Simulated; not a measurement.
**MgSiP2: the band gap up the ladder of functionals**

An exercise on one series of results from a longer session: the logs are not shown, and one member is left open.

The runs shown are made with an electronic-structure code. PAW datasets, plane waves. The values are computed, spin-unpolarised, and not measurements.

### The cell

The cell was relaxed beforehand with r2SCAN.

The symmetry is I-42d (No. 122, tetragonal); conventional cell a = 5.720 Å, c = 10.201 Å, 20.86 Å³ an atom. Near Mg stand 4 P at 2.54 Å; near Si stand 4 P at 2.25 Å; near P stand 2 Si at 2.25 Å and 2 Mg at 2.54 Å.

As a file:

```
Mg Si P
1.0
    -2.85992    2.85992    5.10046
     2.85992   -2.85992    5.10046
     2.85992    2.85992   -5.10046
Mg Si P
2 2 4
Direct
  0.50000 0.50000 0.00000
  0.25000 0.75000 0.50000
  0.00000 0.00000 0.00000
  0.75000 0.25000 0.50000
  0.37500 0.33231 0.45731
  0.66769 0.12500 0.04269
  0.87500 0.91769 0.54269
  0.08231 0.62500 0.95731
```

The first run:

File input.yaml:

```yaml
crystal:
  lattice:
    - [-2.8599174731, 2.8599174731, 5.1004639214]
    - [2.8599174731, -2.8599174731, 5.1004639214]
    - [2.8599174731, 2.8599174731, -5.1004639214]
  atoms:
    - { symbol: Mg, position: [0.5, 0.5, 0.0] }
    - { symbol: Mg, position: [0.25, 0.75, 0.5] }
    - { symbol: Si, position: [0.0, 0.0, 0.0] }
    - { symbol: Si, position: [0.75, 0.25, 0.5] }
    - { symbol: P, position: [0.375, 0.3323140245, 0.4573140245] }
    - { symbol: P, position: [0.6676859755, 0.125, 1.0426859755] }
    - { symbol: P, position: [0.875, 0.9176859755, 0.5426859755] }
    - { symbol: P, position: [0.0823140245, 0.625, -0.0426859755] }
kpoints:
  mp_grid: { grid: [6, 6, 6] }
  band_path:
    path:
      - [[0.0, 0.0, 0.0], [1.665398192328e-17, 2.216612512761e-17, 0.5], [0.25, 0.25, 0.25], [5.983214714302e-17, 0.5, 1.084684577839e-17], [0.0, 0.0, 0.0], [0.5, 0.5, -0.5], [0.3286009239481, 0.6713990760519, -0.3286009239481]]
      - [[-0.3286009239481, 0.3286009239481, 0.3286009239481], [0.0, 0.0, 0.0]]
      - [[1.665398192328e-17, 2.216612512761e-17, 0.5], [-0.1572018478963, 0.1572018478963, 0.5]]
      - [[0.5, 0.5, -0.1572018478963], [0.5, 0.5, -0.5]]
    npoints: 10
hamiltonian:
  xc: pbe
scf:
  occupations: { method: fermi_dirac, width: 0.02 }
  n_extra_bands: 6
output:
  forces: true
  stress: true
  eigenvalues: true
  write_density: true
  write_potential: true
  elf: true
  volumetric_format: npy
```

Run with:

```
$ dft run input.yaml --threads 2 --pin off --max-ram 20275MiB --backend cpu --events-out ev --progress --plain --runs-dir out
```

Steps of the session up to this table: Band structure with PBE; r2SCAN at the same geometry; HSE06 at the same geometry; PBE0 at the same geometry.

One of the session's tables, all rows but one given; the rest of the session is left out.

```
 level  gap (eV)
   PBE         ?
r2SCAN      1.62
 HSE06      2.00
  PBE0      2.67
```

**Question.** Estimate the row for PBE.

As computed: gap (eV): 1.35. In the column «gap (eV)» it is the lowest.

Meshes: PBE 6×6×6, r2SCAN 6×6×6, HSE06 4×4×4, PBE0 4×4×4

What this shows: PBE gives the least gap, 1.35 eV, and PBE0 the largest, 2.67 eV. Against HSE06, PBE is short by 0.65 eV, at 67 % of it, and r2SCAN 81 %. PBE0 lies 0.67 eV above HSE06, which differs from it by screening the long-range exchange.

Limits of these values: Warnings in the runs' records: stress exchange threshold loose, stress scf threshold loose.

Wall time of the runs with 8 atoms in the input: PBE band structure, 15 s on 2 threads; r2SCAN single point, 16 s on 2 threads; PBE0 single point, 31 s on one NVIDIA H100 GPU, with 2 threads; HSE06 single point, 54 s on one NVIDIA H100 GPU, with 2 threads. They ran on 2 threads of AMD EPYC 7R13 (Zen 3), plus one NVIDIA H100 GPU for 2 of the runs. This isn't a like-for-like benchmark. The hosts were shared, and the program was a development build.
